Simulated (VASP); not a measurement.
# SnS (Fm-3m) in VASP: a series of runs

The runs below take SnS through relaxation of cell and atoms, with PBE+D3(BJ).

All numbers are computed with VASP 6.6.1; they aren't measurements. Logs are shortened: lines on timing, memory, paths and dates and some standing lists are left out, and cuts for length are marked.

**1. Starting point**

It takes space group Fm-3m (No. 225, cubic). The conventional cell has a = 5.800 Å, b = 5.800 Å, c = 5.800 Å, α = 90.00°, β = 90.00°, γ = 90.00°. Sn (site symmetry m-3m) has 6 S at 2.90 Å as nearest neighbours. S (site symmetry m-3m) is surrounded by 6 Sn at 2.90 Å.

Measurements of this composition are mostly on another form, of space group No. 62.

**2. Relaxation of cell and atoms, PBE+D3(BJ)**

The input, INCAR:

```
SYSTEM = SnS
ALGO = Normal ; EDIFF = 1E-6
EDIFFG = -0.01 ; ENCUT = 600
GGA = PE ; IBRION = 2
ISIF = 3 ; ISMEAR = 0
IVDW = 12 ; LASPH = .True.
LCHARG = .False. ; LREAL = .False.
LWAVE = .False. ; NELM = 80
NSW = 90 ; PREC = Accurate
SIGMA = 0.03
```

The input, KPOINTS:

```
k-points
0
Gamma
  10 10 10
  0 0 0
```

The input, POSCAR:

```
SnS
1.0
    0.0000000000      2.9000000000      2.9000000000
    2.9000000000      0.0000000000      2.9000000000
    2.9000000000      2.9000000000      0.0000000000
Sn S
1 1
Direct
    0.5000000000      0.5000000000      0.5000000000
    0.0000000000      0.0000000000      0.0000000000
```

Potentials or basis: VASP PAW PBE potentials, release 64 (Sn_d, S).

Command:

```sh
$ cat potpaw_PBE.64/Sn_d/POTCAR potpaw_PBE.64/S/POTCAR > POTCAR
$ mpirun -np 1 vasp_std > vasp.out
```

OUTCAR:

```text
SYSTEM = SnS
   EDIFF = 1E-6
   EDIFFG = -0.01
   ENCUT = 600
   GGA = PE
   IBRION = 2
   ISIF = 3
   ISMEAR = 0
   IVDW = 12
   LASPH = .True.
   LREAL = .False.
   NELM = 80
   NSW = 90
   PREC = Accurate
 IVDW          = 12

 ion  position               nearest neighbor table
   1  0.500  0.500  0.500-   2 2.90   2 2.90   2 2.90   2 2.90   2 2.90   2 2.90
   2  0.000  0.000  0.000-   1 2.90   1 2.90   1 2.90   1 2.90   1 2.90   1 2.90

  LATTYP: Found a face centered cubic cell.
 ALAT       =     5.8000000000

  Lattice vectors:

 A1 = (   0.0000000000,   2.9000000000,   2.9000000000)
 A2 = (   2.9000000000,   0.0000000000,   2.9000000000)
 A3 = (   2.9000000000,   2.9000000000,   0.0000000000)

Analysis of symmetry for initial positions (statically):
=====================================================================
 Subroutine PRICEL returns:
 Original cell was already a primitive cell.

 Routine SETGRP: Setting up the symmetry group for a
 face centered cubic supercell.

 Subroutine GETGRP returns: Found 48 space group operations
 (whereof 48 operations were pure point group operations)
 out of a pool of 48 trial point group operations.

The static configuration has the point symmetry O_h .

Analysis of symmetry for dynamics (positions and initial velocities):
=====================================================================
 Subroutine PRICEL returns:
 Original cell was already a primitive cell.

 Routine SETGRP: Setting up the symmetry group for a
 face centered cubic supercell.

 Subroutine GETGRP returns: Found 48 space group operations
 (whereof 48 operations were pure point group operations)
 out of a pool of 48 trial point group operations.

The dynamic configuration has the point symmetry O_h .

 Subroutine INISYM returns: Found 48 space group operations
 (whereof 48 operations are pure point group operations),
 and found     1 'primitive' translations

----------------------------------------------------------------------------------------

                                     Primitive cell

  volume of cell :      48.7780

  direct lattice vectors                    reciprocal lattice vectors
     0.000000000  2.900000000  2.900000000    -0.172413793  0.172413793  0.172413793
     2.900000000  0.000000000  2.900000000     0.172413793 -0.172413793  0.172413793
     2.900000000  2.900000000  0.000000000     0.172413793  0.172413793 -0.172413793

  length of vectors
     4.101219331  4.101219331  4.101219331     0.298629450  0.298629450  0.298629450

  position of ions in fractional coordinates (direct lattice)
     0.500000000  0.500000000  0.500000000
     0.000000000  0.000000000  0.000000000

  ion indices of the primitive-cell ions
   primitive index   ion index
                 1           1
                 2           2

[... 76 lines left out ...]
   NFREE  =      1    steps in history (QN), initial steepest desc. (CG)
   ISIF   =      3    stress and relaxation
   ISYM   =      2    0-nonsym 1-usesym 2-fastsym
   POTIM  = 0.5000    time-step for ionic-motion
   TEBEG  =    0.0;   TEEND  =   0.0 temperature during run
   PSTRESS=    0.0 pullay stress
   NELECT =      20.0000    total number of electrons
   NUPDOWN=      -1.0000    fix difference up-down
   EMIN   =  10.00;   EMAX   =-10.00  energy-range for DOS
   EFERMI =   0.00;   METHOD = LEGACY
   ISMEAR =     0;   SIGMA  =   0.03  broadening in eV -4-tet -1-fermi 0-gaus
   EFERMI_NEDOS =   21; number of points for ismear=-14 and -15
   IALGO  =     38    algorithm
   IMIX   =      4    mixing-type and parameters
     AMIX     =   0.40;   BMIX     =  1.00
     AMIX_MAG =   1.60;   BMIX_MAG =  1.00
  volume/ion in A,a.u.               =      24.39       164.59
  Fermi-wavevector in a.u.,A,eV,Ry     =   1.216214  2.298312 20.125434  1.479178
  Thomas-Fermi vector in A             =   2.351576
   LORBIT       =      0    0 simple, 1 ext, 2 COOP (PROOUT), +10 PAW based schemes
   GGA     = PE    functional components
   LHFCALC =     F    Hartree Fock is set to
   AEXX    =    0.0000 exact exchange contribution
   IVDW    =    12    specifies the selected vdW correction
   LEPSILON=     F    determine dielectric tensor
   LRPA    =     F    only Hartree local field effects (RPA)
 conjugate gradient relaxation of ions
 non-spin polarized calculation
 Gauss-broadening in eV      SIGMA  =   0.03
  energy-cutoff  :      600.00
  volume of cell :       48.78
 maximum number of plane-waves:      1660
 NGX is ok and might be reduce to    36
   NGX = 17   NGY = 17   NGZ = 17

--------------------------------------- Ionic step        1  -------------------------------------------

 number of electron      20.0000003 magnetization

 Free energy of the ion-electron system (eV)
  ---------------------------------------------------
  ext. energy  EPLUGINS =         0.00000000
  ---------------------------------------------------
  free energy    TOTEN  =        -8.77362826 eV

  energy without entropy =       -8.77362826  energy(sigma->0) =       -8.77362826

------------------------ aborting loop because EDIFF is reached ----------------------------------------

 Edisp (eV)   -0.67188

 E8    (eV) :    -0.2903
[... 71 lines left out ...]
--------------------------------------- Ionic step        3  -------------------------------------------

 number of electron      20.0000001 magnetization

 Free energy of the ion-electron system (eV)
  ---------------------------------------------------
  ext. energy  EPLUGINS =         0.00000000
  ---------------------------------------------------
  free energy    TOTEN  =        -8.76542332 eV

  energy without entropy =       -8.76542332  energy(sigma->0) =       -8.76542332

 E-fermi :   6.9735     XC(G=0):  -9.8870

 val. band max:        6.7926607848   @ k =   0.5000   0.0000   0.0000
 cond. band min:       7.2760131788   @ k =  -0.4000   0.1000   0.0000
 fundamental gap:      0.4833523940
 Fermi energy:         6.9734786013

 k-point     1 :       0.0000    0.0000    0.0000
  band No.  band energies     occupation
      1     -14.8494      2.00000
      2     -14.8494      2.00000
      3     -14.8494      2.00000
      4     -14.8411      2.00000
      5     -14.8411      2.00000
      6      -7.3337      2.00000
      7       2.0252      2.00000
      8       4.1442      2.00000
      9       4.1442      2.00000
     10       4.1442      2.00000
     11      11.6805      0.00000
     12      11.6805      0.00000
     13      11.6805      0.00000
     14      12.7286      0.00000
[... 377 lines left out ...]
      1     -14.8706      2.00000
      2     -14.8563      2.00000
      3     -14.8344      2.00000
      4     -14.8282      2.00000
      5     -14.8261      2.00000
      6      -6.1961      2.00000
      7      -0.0816      2.00000
      8       2.6842      2.00000
      9       3.0674      2.00000
     10       3.6526      2.00000
     11      10.1366      0.00000
     12      10.5707      0.00000
     13      11.4655      0.00000
     14      11.9270      0.00000

 [... further k-points ...]

------------------------ aborting loop because EDIFF is reached ----------------------------------------

 Edisp (eV)   -0.68192

 E8    (eV) :    -0.2945
[... 25 lines left out ...]
  FREE ENERGIE OF THE ION-ELECTRON SYSTEM (eV)
  ---------------------------------------------------
  free  energy   TOTEN  =        -9.4473431564 eV

  energy  without entropy=       -9.4473431564  energy(sigma->0) =       -9.44734316

 reached required accuracy - stopping structural energy minimisation
```

CONTCAR:

```text
SnS
   1.00000000000000
     0.0000000000000000    2.8859535011106097    2.8859535011106097
     2.8859535011106097    0.0000000000000000    2.8859535011106097
     2.8859535011106097    2.8859535011106097   -0.0000000000000000
  Sn              S
     1     1
Direct
     0.5000000000000000    0.5000000000000000    0.5000000000000000
     0.0000000000000000    0.0000000000000000    0.0000000000000000

  0.00000000E+00  0.00000000E+00  0.00000000E+00
  0.00000000E+00  0.00000000E+00  0.00000000E+00
```

Wall time 67 s (1 thread of Intel Xeon Platinum 8488C (Sapphire Rapids), shared host); peak memory 0.23 GiB.

What came out:

```
Free energy                            : -9.4473 eV
Relaxed volume                         : 24.04 Å³/atom
Relaxed cell                           : a = 4.081 Å, b = 4.081 Å, c = 4.081 Å, α = 60.00°, β = 60.00°, γ = 60.00°
Space group after relaxing (to 0.05 Å) : Fm-3m (No. 225)
Energy gained by relaxing              : 0.9 meV/atom
Ionic steps                            : 3
Pressure after relaxing                : 0.0 GPa
Band gap on the k mesh                 : 0.48 eV, indirect (least direct gap 0.59 eV)
Dispersion energy per atom             : -0.341 eV
```

The path:
```
step  energy change (eV)  largest force (eV/Å)  pressure (GPa)  volume (Å³)
   1              0.0000                0.0000           -0.85        48.78
   2             -0.0017                0.0000            0.21        47.87
   3             -0.0018                0.0000            0.01        48.07
```

Final structure:
```
Sn S
1.0
     0.00000    2.88595    2.88595
     2.88595    0.00000    2.88595
     2.88595    2.88595    0.00000
Sn S
1 1
Direct
  0.50000 0.50000 0.50000
  0.00000 0.00000 0.00000
```

Levels at points of the mesh, in eV from the valence-band top:
| k point | band 6 | band 7 | band 8 | band 9 | band 10 | band 11 | band 12 | band 13 | band 14 |
| --- | --- | --- | --- | --- | --- | --- | --- | --- | --- |
| (0.00, 0.00, 0.00) | -14.13 | -4.77 | -2.65 | -2.65 | -2.65 | 4.89 | 4.89 | 4.89 | 5.94 |
| (0.50, 0.00, 0.00) | -12.98 | -8.35 | -2.43 | -2.43 | 0.00 | 0.71 | 1.44 | 1.44 | 8.37 |
| (0.50, 0.50, 0.00) | -12.63 | -5.97 | -5.85 | -4.06 | -4.06 | 2.97 | 5.54 | 5.54 | 5.61 |

Caveat: spin-orbit coupling is left out, which moves the levels of the heavy elements.

**3. Relaxation of cell and atoms, PBE+D3(BJ)**

This run uses another cell than the first one, of 24.04 Å³/atom, 0.986 times its volume.

Changes to INCAR since step 2:

```diff
@@ -1,4 +1,4 @@
 SYSTEM = SnS
-ALGO = Normal ; EDIFF = 1E-6
-EDIFFG = -0.01 ; ENCUT = 600
+ALGO = Normal ; EDIFF = 1E-7
+EDIFFG = -0.005 ; ENCUT = 600
 GGA = PE ; IBRION = 2
```

KPOINTS is that of step 2.

The input, POSCAR:

```
SnS                                     
1.0
    0.0000000000      2.8859535011      2.8859535011
    2.8859535011      0.0000000000      2.8859535011
    2.8859535011      2.8859535011     -0.0000000000
  Sn              S             
     1     1
Direct
     0.5000000000000000    0.5000000000000000    0.5000000000000000
     0.0000000000000000    0.0000000000000000    0.0000000000000000
```

Potentials or basis: VASP PAW PBE potentials, release 64 (Sn_d, S).

Command:

```sh
$ cat potpaw_PBE.64/Sn_d/POTCAR potpaw_PBE.64/S/POTCAR > POTCAR
$ mpirun -np 1 vasp_std > vasp.out
```

Run time: 37 s. Hardware: 1 thread of Intel Xeon Platinum 8488C (Sapphire Rapids), shared host; peak memory 0.22 GiB.

Results (log left out):

```yaml
Free_energy: -9.4473 eV
Pressure_after_relaxing: 0.0 GPa
Band_gap_on_the_k_mesh: 0.48 eV, indirect (least direct gap 0.59 eV)
Dispersion_energy_per_atom: -0.341 eV
```

Final structure:
```xyz
2
Lattice="0.0000 2.8860 2.8860 2.8860 0.0000 2.8860 2.8860 2.8860 0.0000" Properties=species:S:1:pos:R:3 pbc="T T T"
Sn    2.8860    2.8860    2.8860
S     0.0000    0.0000    0.0000
```

Levels at points of the mesh, in eV from the valence-band top:
| k point | band 6 | band 7 | band 8 | band 9 | band 10 | band 11 | band 12 | band 13 | band 14 |
| --- | --- | --- | --- | --- | --- | --- | --- | --- | --- |
| (0.00, 0.00, 0.00) | -14.13 | -4.77 | -2.65 | -2.65 | -2.65 | 4.89 | 4.89 | 4.89 | 5.94 |
| (0.50, 0.00, 0.00) | -12.98 | -8.35 | -2.43 | -2.43 | 0.00 | 0.71 | 1.44 | 1.44 | 8.37 |
| (0.50, 0.50, 0.00) | -12.63 | -5.97 | -5.85 | -4.06 | -4.06 | 2.97 | 5.54 | 5.54 | 5.61 |

Caveat: the relaxation stopped at its first step, so nothing moved; spin-orbit coupling is left out, which moves the levels of the heavy elements. A k mesh can miss the band edges.
